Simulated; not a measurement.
Runs of the program on Bi2Pd (Urvantsevite). Symmetry: I4/mmm, No. 139, tetragonal system. The conventional cell has a = 3.362 Å, b = 3.362 Å, c = 12.983 Å, α = 90.00°, β = 90.00°, γ = 90.00°. Around Bi (site symmetry 4mm) lie 4 Pd at 2.97 Å and 4 Bi at 3.36 Å. Pd (site symmetry 4/mmm) is surrounded by 8 Bi at 2.97 Å and 4 Pd at 3.36 Å.

| task | level | cell | k mesh | smearing | gap on the mesh (eV) | pressure (GPa) | relaxed volume (Å³/atom) |
| --- | --- | --- | --- | --- | --- | --- | --- |
| single point | PBE | as given | 11 × 11 × 11 | gaussian 0.028 eV | none | 3.0 | - |
| relaxation of cell and atoms | BLYP+D4 | relaxed | 11 × 11 × 11 | fermi-dirac 0.05 eV | - | 0.0 | 24.95 |
| phonons | LDA | as given | 8 × 8 × 8 | fermi-dirac 0.05 eV | none | - | - |
| relaxation of cell and atoms | BLYP+D3(BJ) | relaxed | 11 × 11 × 11 | fermi-dirac 0.05 eV | - | 0.0 | (a) |
| relaxation of cell and atoms | revPBE+D4 | relaxed | 11 × 11 × 11 | fermi-dirac 0.05 eV | - | 0.0 | 24.04 |

Alike in all rows: potentials or basis built-in PAW; no spin polarisation; cutoff (eV) 420.

Question: Estimate the missing entries.

Answer: (a) 24.13.

Caveats: spin-orbit coupling is left out, which moves the levels of the heavy elements; the PAW data sets come from PBE, with cores solved anew for the run's functional, which leaves a small shift of forces and pressure (some runs); the plane-wave basis is chosen anew once the cell has moved, so the energies of steps on either side of that aren't comparable (some runs).

A k mesh can miss the band edges, and the runs leave out spin-orbit coupling on Bi, Pd.

A gap of «none» marks a metal or a gap under the smearing width.

Wall-clock times: PBE single point (3 atoms), 10 s; BLYP+D4 cell relaxation (3 atoms), 36 s; BLYP+D3(BJ) cell relaxation (3 atoms), 41 s; revPBE+D4 cell relaxation (3 atoms), 41 s; LDA phonon run, 93 s. They ran on 2 threads of Arm Neoverse V1. Launch command: `dft run input.yaml --threads 2 --pin off --max-ram 5632MiB --backend cpu --events-out ev --progress --plain --runs-dir out`. Each time covers all that its run computed. The hosts were shared with other jobs. The program was a development build.
